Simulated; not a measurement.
VSe2:

```
Se V
1.0
     3.35500    0.00000    0.00000
    -1.67750    2.90552    0.00000
     0.00000    0.00000    6.13400
Se V
2 1
Direct
  0.66667 0.33333 0.75000
  0.33333 0.66667 0.25000
  0.00000 0.00000 0.00000
```

Base run:

* Program: an electronic-structure code
* Functional: PBEsol
* Potentials or basis: built-in PAW
* Cutoff: 420 eV (not typed: the program's choice for these potentials)
* k mesh: 8 × 8 × 4
* Occupations: fermi-dirac, width 0.05 eV
* Spin: collinear spin, ferromagnetic start
* Starting moments: [0.0, 0.0, 2.5] μB
* Fixed moment: 2.5 μB

Its results: pressure 3.5 GPa; site moments Se +0.18; V +1.57 μB; largest force 0.570 eV/Å.

Task: After a change of settings the same cell gave: pressure 5.4 GPa; site moments Se +0.27; V +1.72 μB; largest force 0.655 eV/Å. Which change was it?
A. fixed moment from 2.5 μB to 3 μB; moments at the start from [0.0, 0.0, 2.5] to [0.0, 0.0, 3.0]
B. fixed moment from 2.5 μB to 2 μB; moments at the start from [0.0, 0.0, 2.5] to [0.0, 0.0, 2.0]
C. fixed moment from 2.5 μB to 1 μB; moments at the start from [0.0, 0.0, 2.5] to [0.0, 0.0, 1.0]
D. fixed moment from 2.5 μB to 4 μB; moments at the start from [0.0, 0.0, 2.5] to [0.0, 0.0, 4.0]

Result: A.

Caveats: this functional lacks dispersion, which binds the layers, so the pressure and a relaxed spacing across them are unreliable; the total moment is fixed, so each spin has its own Fermi level; the PAW data sets come from PBE, with cores solved anew for the run's functional, which leaves a small shift of forces and pressure; the thresholds are loose for stress.

Runs at the PBE level aren't shown here.

Run times: 7 timed runs behind this (PBEsol single point; inputs of 3 atoms) took 4.6 to 5.7 s of wall time each (median 5 s), on 2 threads of Arm Neoverse V1. Launch command: `dft run input.yaml --threads 2 --pin off --max-ram 5632MiB --backend cpu --events-out ev --progress --plain --runs-dir out`. The hosts were shared, so the times are rough. The program was a development build.
